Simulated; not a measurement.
**AlPd: a bulk modulus from differences**

It was relaxed at this level from a Materials Project cell.

Theory: DFT PBE, scalar-relativistic, plane waves, PAW. Plane waves to 420 eV, an 8×8×8 mesh through Γ for the 8-atom cell and 0.10 eV Gaussian smearing; no spin polarisation.

Space group P2_13 (No. 198). a = 4.905 Å, b = 4.905 Å, c = 4.905 Å, α = 90.00°, β = 90.00°, γ = 90.00°
```json
{"atom": "Al", "site": "4a", "symmetry": ".3.", "x": "0.8444", "y": "0.8444", "z": "0.8444"}
{"atom": "Pd", "site": "4a", "symmetry": ".3.", "x": "0.1477", "y": "0.1477", "z": "0.1477"}
```

The cell was set to several volumes, with shape and atoms relaxed at each where symmetry leaves them free. Pressure is positive in compression, and energies count from the lowest row. No row has a gap on its mesh.

```tsv
row	V (Å³/atom)	P (GPa)	ΔE (meV/atom)
1	12.983	25.86	126.1
2	13.426	17.63	66.4
3	13.869	?	?
4	14.311	4.87	6.4
5	14.754	-0.04	0.0
6	15.196	-4.14	6.0
7	15.639	-7.56	22.3
8	16.229	-11.23	57.2
```

Question: Find B = −V·ΔP/ΔV from rows 4 and 6 and from rows 1 and 2, and from the two its slope B′ and its value B0 at zero pressure.

Answer: Rows 4 and 6 give −(14.311 + 15.196)/2 × (-4.14 − (4.87))/(15.196 − 14.311) = 150.2 GPa at a mean pressure of 0.37 GPa. Rows 1 and 2 give −(12.983 + 13.426)/2 × (17.63 − (25.86))/(13.426 − 12.983) = 245.3 GPa at a mean pressure of 21.74 GPa. So B′ = (245.3 − 150.2)/(21.74 − (0.37)) = 4.45 and B0 = 150.2 − 4.45 × (0.37) = 148.6 GPa. A third-order Birch–Murnaghan fit to all the energies gives B0 = 148.9 GPa and B′ = 4.8.

Question: Estimate the pressure and energy of row 3.

Answer: From row 5, V0 = 14.754 × (1 + (-0.04)/148.6) = 14.750 Å³/atom. Murnaghan's form P = (B0/B′)·[(V0/V)^B′ − 1] gives (148.6/4.45) × [(14.750/13.869)^4.45 − 1] = 10.53 GPa; the computed pressure is 10.68 GPa, so the estimate is off by -0.15 GPa. The work of compression from row 4, with the mean of the two pressures, gives ΔE = 6.4 + (10.53 + 4.87)/2 × (14.311 − 13.869)/160.2 × 1000 = 27.6 meV/atom (1 eV/Å³ = 160.2 GPa); the computed value is 27.6 meV/atom.

All volumes keep the k mesh of the relaxed cell. A later test with randomly moved atoms came back to the same energy, though modes that don't fit the test's cell weren't probed.

Wall-clock times with 8 atoms in the input, where recorded: PBE relaxation (7 runs), 19 to 42 s each; PBE cell relaxation, 50 s. They ran on one thread of Intel Xeon 6975P-C (Granite Rapids). Launch command: `dft run input.yaml --threads 1 --pin off --max-ram 2560MiB --backend cpu --events-out ev --progress --plain --runs-dir out`. This isn't a like-for-like benchmark. The hosts were shared, and the program was a development build.
